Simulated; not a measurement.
TaNO (P2_1/c) from a database of computed structures at its r2SCAN geometry, run in a plane-wave code at 3 levels of theory. No magnetic order and no zero-point or thermal motion.

The PBE+SOC input:
```yaml
crystal:
  lattice:
    - [4.9718680512, 0.0, -0.0033360718]
    - [0.0, 5.0348829137, 0.0]
    - [-0.864868305, 0.0, 5.1133155257]
  atoms:
    - { symbol: Ta, position: [0.2930142055, 0.4547436963, 0.7160870475] }
    - { symbol: Ta, position: [0.7069857945, 0.9547436963, 0.7839129525] }
    - { symbol: Ta, position: [0.7069857945, 0.5452563037, 0.2839129525] }
    - { symbol: Ta, position: [0.2930142055, 0.0452563037, 0.2160870475] }
    - { symbol: "N", position: [0.4443423061, 0.7440178573, 0.9788995179] }
    - { symbol: "N", position: [0.5556576939, 0.2440178573, 0.5211004821] }
    - { symbol: "N", position: [0.5556576939, 0.2559821427, 0.0211004821] }
    - { symbol: "N", position: [0.4443423061, 0.7559821427, 0.4788995179] }
    - { symbol: O, position: [0.0621801358, 0.3257666242, 0.3469679395] }
    - { symbol: O, position: [0.9378198642, 0.8257666242, 0.1530320605] }
    - { symbol: O, position: [0.9378198642, 0.6742333758, 0.6530320605] }
    - { symbol: O, position: [0.0621801358, 0.1742333758, 0.8469679395] }
kpoints:
  mp_grid: { grid: [6, 6, 6] }
  band_path:
    path:
      - [0.0, 0.0, 0.0]
      - [0.0, 0.5, 0.0]
      - [0.0, 0.5, 0.5]
      - [0.0, 0.0, 0.5]
      - [-0.5, 0.0, 0.5]
      - [-0.5, 0.5, 0.5]
      - [-0.5, 0.5, 0.0]
      - [-0.5, 0.0, 0.0]
      - [0.0, 0.333333, 0.0]
    npoints: 1
hamiltonian:
  xc: pbe
scf:
  occupations: { method: fixed }
  n_extra_bands: 14
magnetization:
  noncollinear: true
  spin_orbit: true
output:
  forces: true
  stress: true
  eigenvalues: true
```

Main results, then, where recorded, the levels near the gap in eV from the Fermi energy (columns number the bands from 0), one row a point of the path (Γ, Z, D, B, A, E, C₂, Y₂, Γ–Z (0.67)):
```
Crystal: 12 atoms, lattice volume = 127.986 Å³
Symmetry: 4 space group operations + 4 with time reversal
Magnetic group: BNS 14.76 (UNI 83)
```
```
Basis set: ecut = 420 eV, 2495 PW (Γ)
k-points: 80 of 216
SCF converged after 10 iterations
Free energy (F): -43637.959291 eV
Fermi energy:    13.500537 eV
--- Forces (eV/Å), atoms counted from 1 ---
  atom   1  Ta      0.13211      0.00649      0.03427
  atom   2  Ta    -0.13211      0.00649    -0.03427
  atom   3  Ta    -0.13211    -0.00649    -0.03427
  atom   4  Ta      0.13211    -0.00649      0.03427
  atom   5  N     -0.11886      0.01645      0.02360
  atom   6  N       0.11886      0.01645    -0.02360
  atom   7  N       0.11886    -0.01645    -0.02360
  atom   8  N     -0.11886    -0.01645      0.02360
  atom   9  O     -0.05571      0.00884    -0.02933
  atom  10  O       0.05571      0.00884      0.02933
  atom  11  O       0.05571    -0.00884      0.02933
  atom  12  O     -0.05571    -0.00884    -0.02933
--- Stress (GPa, compression-positive) ---
        5.426414       0.000000       0.105710
        0.000000       5.392541       0.000000
        0.105709       0.000000       5.443608
  P = ⅓ Tr σ = 5.4209 GPa (54.209 kbar)
```

PBE+SOC gives an indirect gap of 1.98 eV, from Γ–Z (0.67 of the way from Γ) to Y₂; the least direct gap is 2.20 eV at Y₂.

r2SCAN. Against the first input these blocks differ (the band path and keys that only write files left aside):
```yaml
hamiltonian:
  xc: r2scan
scf:
  occupations: { method: fixed }
  n_extra_bands: 7
```
(magnetization left out)

```
Basis set: ecut = 500 eV, 3243 PW (Γ)
k-points: 80 of 216
SCF converged after 8 iterations
Free energy (F): -43606.609341 eV
Fermi energy:    13.216190 eV
--- Forces (eV/Å), atoms counted from 1 ---
  atom   1  Ta      0.00246    -0.00210      0.00004
  atom   2  Ta    -0.00246    -0.00210    -0.00004
  atom   3  Ta    -0.00246      0.00210    -0.00004
  atom   4  Ta      0.00246      0.00210      0.00004
  atom   5  N       0.00051      0.00041    -0.00110
  atom   6  N     -0.00051      0.00041      0.00110
  atom   7  N     -0.00051    -0.00041      0.00110
  atom   8  N       0.00051    -0.00041    -0.00110
  atom   9  O     -0.00182      0.00070    -0.00087
  atom  10  O       0.00182      0.00070      0.00087
  atom  11  O       0.00182    -0.00070      0.00087
  atom  12  O     -0.00182    -0.00070    -0.00087
--- Stress (GPa, compression-positive) ---
       -0.032676       0.000000       0.000415
        0.000000      -0.030291       0.000000
        0.000421       0.000000       0.004935
  P = ⅓ Tr σ = -0.0193 GPa (-0.193 kbar)
```
```tsv
band_44	band_45	band_46	band_47	band_48	band_49	band_50
-0.752	-0.748	-0.267	-0.017	2.563	3.187	3.485
-0.786	-0.786	-0.049	-0.049	3.117	3.117	3.990
-1.290	-1.290	-0.630	-0.630	3.227	3.227	3.582
-0.975	-0.975	-0.070	-0.070	3.170	3.170	3.721
-1.182	-1.182	-0.343	-0.343	2.845	2.845	4.200
-1.581	-1.581	-0.934	-0.934	3.003	3.003	3.307
-1.451	-1.451	-0.164	-0.164	3.178	3.178	3.546
-1.129	-0.672	-0.440	-0.238	2.345	3.088	3.383
-0.955	-0.611	-0.241	0.000	3.071	3.180	3.469
```

With r2SCAN the valence top lies at Γ–Z (0.67 of the way from Γ) and the conduction bottom at Y₂, 2.34 eV higher; the smallest vertical gap, at Γ, is 2.58 eV. The mean stress is close to zero (-0.02 GPa).

**Question.** In the first input these blocks are replaced (the band path and keys that only write files left aside):
```yaml
kpoints:
  mp_grid: { grid: [4, 4, 4] }
hamiltonian:
  xc: pbe0
scf:
  occupations: { method: fixed }
  n_extra_bands: 7
```
(magnetization left out)
What comes out?

**Answer.**
```
Basis set: ecut = 420 eV, 2495 PW (Γ)
k-points: 30 of 64
Exchange kernel: α = 0.2500, full range, Wigner–Seitz truncation, v(0) = 13941.6193 eV·Å³, q-mesh 4×4×4
hybrid outer 1: dexx = +8.684e-2 eV, tail = 7.39e-5 eV
hybrid outer 2: dexx = +2.033e-6 eV, tail = 2.26e-8 eV, Δε = 1.50e-3 eV, ΔF = 4.47e-3 eV/Å
hybrid SCF converged: 2 outer / 14 inner (+5 warm-up)
Free energy (F): -43540.436416 eV
Fermi energy:    12.346738 eV
--- Forces (eV/Å), atoms counted from 1 ---
  atom   1  Ta    -0.03188    -0.01906    -0.05555
  atom   2  Ta      0.03188    -0.01906      0.05555
  atom   3  Ta      0.03188      0.01906      0.05555
  atom   4  Ta    -0.03188      0.01906    -0.05555
  atom   5  N       0.10798    -0.00911      0.01060
  atom   6  N     -0.10798    -0.00911    -0.01060
  atom   7  N     -0.10798      0.00911    -0.01060
  atom   8  N       0.10798      0.00911      0.01060
  atom   9  O       0.05611      0.00754      0.04561
  atom  10  O     -0.05611      0.00754    -0.04561
  atom  11  O     -0.05611    -0.00754    -0.04561
  atom  12  O       0.05611    -0.00754      0.04561
--- Stress (GPa, compression-positive) ---
       -1.912368       0.000000      -0.152988
        0.000000      -1.950798       0.000000
       -0.152988       0.000000      -2.215682
  P = ⅓ Tr σ = -2.0263 GPa (-20.263 kbar)
```
```tsv
band_44	band_45	band_46	band_47	band_48	band_49	band_50
-0.835	-0.756	-0.226	-0.018	4.102	4.849	5.164
-0.809	-0.809	-0.036	-0.036	4.730	4.730	5.702
-1.370	-1.370	-0.654	-0.654	4.874	4.874	5.267
-1.067	-1.067	-0.032	-0.032	4.820	4.820	5.402
-1.311	-1.311	-0.315	-0.315	4.457	4.457	5.880
-1.720	-1.720	-0.991	-0.991	4.601	4.601	4.913
-1.576	-1.576	-0.133	-0.133	4.789	4.789	5.190
-1.311	-0.700	-0.388	-0.226	3.887	4.656	5.020
-0.984	-0.630	-0.223	0.007	4.675	4.804	5.138
```
With PBE0 the valence top lies at Γ–Z (0.67 of the way from Γ) and the conduction bottom at Y₂, 3.88 eV higher; the smallest vertical gap, at Y₂, is 4.11 eV. The mean pressure at these positions is -2.0 GPa, compression counted positive. (The program warns that its thresholds are loose for a hybrid's stress.)

The hybrids run on coarser meshes, which limits their stresses and small splittings of levels.

Totals of different functionals, or with and without spin-orbit coupling, can't be compared.

Only the levels marked +SOC include spin-orbit coupling.

Run times: 6 timed runs behind this (inputs of 12 atoms) needed 9.2 s to 2.1 min of wall time each (median 34 s), on one NVIDIA H100 GPU, with 2 threads of AMD EPYC 7R13 (Zen 3). Among them: PBE band structure, 9.2 s; r2SCAN single point, 11 s; r2SCAN relaxation, 38 s; PBE relaxation, 40 s; PBE0 single point, 2.1 min. This isn't a like-for-like benchmark. The hosts were shared with other jobs. The program was a development build.
